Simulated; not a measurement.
## GaP: band structure with HSE06

Crystal: GaP.

```
Ga P
1.0
     3.84172    0.00000    0.00000
    -1.92086    3.32703    0.00000
     0.00000    0.00000    6.33293
Ga P
2 2
Direct
  0.33333 0.66667 0.00005
  0.66667 0.33333 0.50005
  0.33333 0.66667 0.37395
  0.66667 0.33333 0.87395
```

Measurements of this composition are mostly on another form, of space group No. 216.

- Program: an electronic-structure code
- Task: band structure
- Functional: HSE06
- Potentials or basis: built-in PAW
- Cutoff: 420 eV (not typed: the program's choice for these potentials)
- k mesh: 6 × 6 × 4
- Occupations: fermi-dirac, width 0.05 eV
- Spin: no spin polarisation
- Path: [["G", "M", "K", "G", "A", "L", "H", "A"], ["L", "M"], ["K", "H"]]
- Points for each segment of the path: 4

* Pressure: 0.7 GPa
* Largest force: 0.003 eV/Å
* Band gap on the k mesh: 2.17 eV, direct
* Band gap along the path: 2.17 eV, direct

Forces in eV/Å, atoms in the order of the input:
```
Ga   0.000  0.000 -0.003
Ga   0.000  0.000 -0.003
P    0.000  0.000  0.003
P    0.000  0.000  0.003
```

Stress tensor (GPa, compression positive):
```
0.82 0.00 0.00
0.00 0.82 0.00
0.00 0.00 0.62
```

Levels at the corners of the path, in eV from the valence-band top:
```
point  band 16  band 17  band 18  band 19  band 20  band 21
    Γ    -0.20     0.00     0.00     2.17     2.80     4.50
    M    -3.01    -2.65    -1.32     2.21     3.76     4.55
    K    -3.40    -3.40    -3.14     2.86     6.12     6.12
    Γ    -0.20     0.00     0.00     2.17     2.80     4.50
    A    -0.77    -0.77    -0.77     3.01     3.01     5.31
    L    -2.36    -2.30    -2.30     2.43     2.43     3.79
    H    -4.32    -1.90    -1.90     3.29     3.29     5.63
    A    -0.77    -0.77    -0.77     3.01     3.01     5.31
    L    -2.36    -2.30    -2.30     2.43     2.43     3.79
    M    -3.01    -2.65    -1.32     2.21     3.76     4.55
    K    -3.40    -3.40    -3.14     2.86     6.12     6.12
    H    -4.32    -1.90    -1.90     3.29     3.29     5.63
```

Wall time 72 s on 1 × NVIDIA H100 80GB HBM3 with 2 threads of AMD EPYC 7R13 Processor (Zen 3), with other jobs on the host, peak memory 2.9 GiB.

Caveat: the PAW data sets come from PBE, with cores solved anew for the run's functional, which leaves a small shift of forces and pressure; the thresholds are loose for stress.
